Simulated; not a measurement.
**InTeCl: Electric field gradients**

The cell is a computed structure from the Materials Project (it need not be an observed phase).

```cif
data_InTeCl
_symmetry_space_group_name_H-M 'P2_1/c'
_symmetry_Int_Tables_number 14
_cell_length_a 7.6216
_cell_length_b 14.2931
_cell_length_c 7.2035
_cell_angle_alpha 90.000
_cell_angle_beta 93.087
_cell_angle_gamma 90.000
loop_
_atom_site_label
_atom_site_type_symbol
_atom_site_symmetry_multiplicity
_atom_site_Wyckoff_symbol
_atom_site_fract_x
_atom_site_fract_y
_atom_site_fract_z
In1 In 4 e 0.2038 0.0235 0.8704
In5 In 4 e 0.1791 0.3105 0.8704
Te9 Te 4 e 0.8458 0.9987 0.7418
Te13 Te 4 e 0.3889 0.1719 0.7204
Cl17 Cl 4 e 0.9368 0.2345 0.0149
Cl21 Cl 4 e 0.6086 0.3987 0.7231
```

One atom of each set is listed.

Level of theory: DFT, PBE, plane waves and PAW, scalar-relativistic, 420 eV cutoff, Γ-centred 4×2×4 k-points, Fermi–Dirac smearing 0.02 eV.

Conventions: |V_zz| ≥ |V_yy| ≥ |V_xx|, η = (V_xx − V_yy)/V_zz, C_Q = eQV_zz/h.

113In: I = 9/2, Q = 761.0 mb; Cl-35: I = 3/2, Q = -81.12 mb. Quadrupole moments are those of Pyykkö's year-2017 table.

**Question.** Which values are expected at the nuclei?

**Answer.** 

```csv
site,atoms,first shell,"V_xx, V_yy, V_zz (10²¹ V/m²)",η,C_Q (MHz)
In1,4,"1 Cl at 2.41 Å, 3 Te at 2.80–2.86 Å","0.37, 4.86, -5.24",0.86,-96.4
In5,4,"1 Cl at 2.42 Å, 3 Te at 2.80–2.92 Å; also 1 Cl at 3.14 Å","-1.27, -6.84, 8.11",0.69,149
Te9,4,3 In at 2.81–2.86 Å,"4.81, 15.27, -20.1",0.52,–
Te13,4,3 In at 2.80–2.92 Å,"5.30, 16.55, -21.9",0.51,–
Cl17,4,1 In at 2.42 Å; also 1 In at 3.14 Å,"-5.81, -8.39, 14.20",0.18,-27.9
Cl21,4,1 In at 2.41 Å,"-7.53, -8.98, 16.51",0.09,-32.4
```

At Cl17 and Cl21 V_zz points along its bond to In (within 6°) in each case. At Te9 V_zz stands upright on the plane through its three neighbours (within 12°).

Te has no stable isotope with a ground-state quadrupole moment in the table, so no C_Q is given.

Without spin–orbit coupling the gradients at and beside Te can be off by some per cent, at some sites by more.

The run took 6 min of wall time (6 min of CPU time) and 2.2 GiB at its peak, on 1 thread of Arm Neoverse V1 (aarch64; 8 cores open to the job, memory cap 3.0 GiB, no GPU), a shared host with a load of 0.2 a core.
